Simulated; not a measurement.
Electric field gradients in Mg2PbO4

The cell is a Materials Project structure (computed, not necessarily an observed phase), atoms as given.

Space group Pbam (No. 55); a = 5.3633, b = 9.7731, c = 3.1865 Å.

| site | Wyckoff | site symmetry | x | y | z |
| --- | --- | --- | --- | --- | --- |
| Mg | 4g | ..m | 0.0542 | 0.3172 | 0.0000 |
| Pb | 2b | ..2/m | 0.0000 | 0.0000 | 0.5000 |
| O7 | 4h | ..m | 0.1739 | 0.7967 | 0.5000 |
| O8 | 4g | ..m | 0.2651 | 0.0475 | 0.0000 |

One atom of each set is listed.

The numbers come from a DFT calculation (PBE, plane waves and PAW, scalar-relativistic, 420 eV cutoff, Γ-centred 5×3×8 k-points, Fermi–Dirac smearing 0.02 eV).

C_Q = eQV_zz/h, which is 24.18 MHz for Q = 1 b and V_zz = 10²¹ V/m²; η = (V_xx − V_yy)/V_zz. ν_Q = 3|C_Q|/[2I(2I − 1)].

²⁵Mg: I = 5/2, Q = 199.4 mb; ¹⁷O: I = 5/2, Q = -25.58 mb. Q values from Pyykkö, Mol. Phys. 116, 1328 (2018).

(1) Which values are expected at the nuclei?

Answers

(1) 

| site | atoms | first shell | C_Q (MHz) | η | ν_Q (MHz) |
| --- | --- | --- | --- | --- | --- |
| Mg | 4 | 6 O at 2.04–2.45 Å | 7.25 | 0.90 | 1.09 |
| O7 | 4 | 4 Mg at 2.17–2.30 Å, 1 Pb at 2.19 Å | -2.99 | 0.43 | 0.449 |
| O8 | 4 | 2 Mg at 2.04–2.45 Å, 2 Pb at 2.19 Å; also 1 Mg at 2.87 Å | 3.78 | 0.27 | 0.567 |

At O7 V_zz points along its one bond to Pb (within 3°).

Pb has no stable isotope with a ground-state quadrupole moment in the table, so these sites are left out.

Without spin–orbit coupling the gradients at and beside Pb can be off by some per cent, at some sites by more.

The run behind this (14 atoms in its input) needed 31 s of wall time on one thread of Arm Neoverse V2. Command: `dft run input.yaml --threads 1 --pin off --max-ram 2560MiB --backend cpu --events-out ev --progress --plain --runs-dir out`. The host was shared with other jobs. The program was a development build.
